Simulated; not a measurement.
Wanted: the native input for a run.

```yaml
Task: relaxation of cell and atoms
Functional: PBEsol
Potentials_or_basis: all-electron LAPW, scalar-relativistic
Basis_error_allowed: 0.002 eV/atom
k_mesh: 8 × 8 × 5
Occupations: fermi-dirac, width 0.05 eV
Spin: collinear spin, ferromagnetic start
Starting_moments: "[0.0, 0.0, 4.0] μB"
```

The system is MnBr2.

```xyz
3
Lattice="3.8200 0.0000 0.0000 -1.9100 3.3082 0.0000 0.0000 0.0000 6.1900" Properties=species:S:1:pos:R:3 pbc="T T T"
Br    1.9100    1.1027    4.6425
Br    0.0000    2.2055    1.5475
Mn    0.0000    0.0000    0.0000
```

The input as run:

input.yaml

```yaml
crystal:
  lattice:
    - [3.82, 0.0, 0.0]
    - [-1.91, 3.3082170425, 0.0]
    - [0.0, 0.0, 6.19]
  atoms:
    - { symbol: Br, position: [0.6666666667, 0.3333333333, 0.75] }
    - { symbol: Br, position: [0.3333333333, 0.6666666667, 0.25] }
    - { symbol: Mn, position: [0.0, 0.0, 0.0], spin: 4.0 }
kpoints:
  mp_grid: { grid: [8, 8, 5] }
scf:
  occupations: { method: fermi_dirac, width: 0.05 }
hamiltonian:
  xc: pbesol
  pseudopotentials: { kind: all_electron, lapw: { basis_error: 0.002 } }
magnetization:
  spin_polarized: true
output:
  forces: true
  stress: true
relax:
  f_tol: 0.02
  max_steps: 60
  cell: {}
```

Potentials or basis: all-electron LAPW, scalar-relativistic.

Run with:

```sh
$ dft run input.yaml --threads 4 --pin off --max-ram 12288MiB --backend cpu --events-out ev --progress --plain --runs-dir out
```

It gave:

```json
{"Relaxed volume": "27.23 Å³/atom", "Relaxed cell": "a = 3.801 Å, b = 3.801 Å, c = 6.528 Å, α = 90.00°, β = 90.00°, γ = 120.00°", "Space group after relaxing (to 0.05 Å)": "P-3m1 (No. 164)", "Energy gained by relaxing": "11.0 meV/atom", "Ionic steps": "8", "Pressure after relaxing": "0.0 GPa", "Band gap on the k mesh": "1.29 eV", "Net moment": "5.00 μB per cell", "Absolute moment": "5.00 μB per cell", "Site moments": "Br +0.12; Mn +4.52 μB"}
```

Caveat: an odd mesh through Γ misses points on the zone boundary, where band edges often lie; this functional lacks dispersion, which binds the layers, so the pressure and a relaxed spacing across them are unreliable.

It took 3 min on 4 threads of Intel(R) Xeon(R) Processor @ 2.50GHz (Skylake/Cascade Lake), on a shared host, peak memory 0.66 GiB.
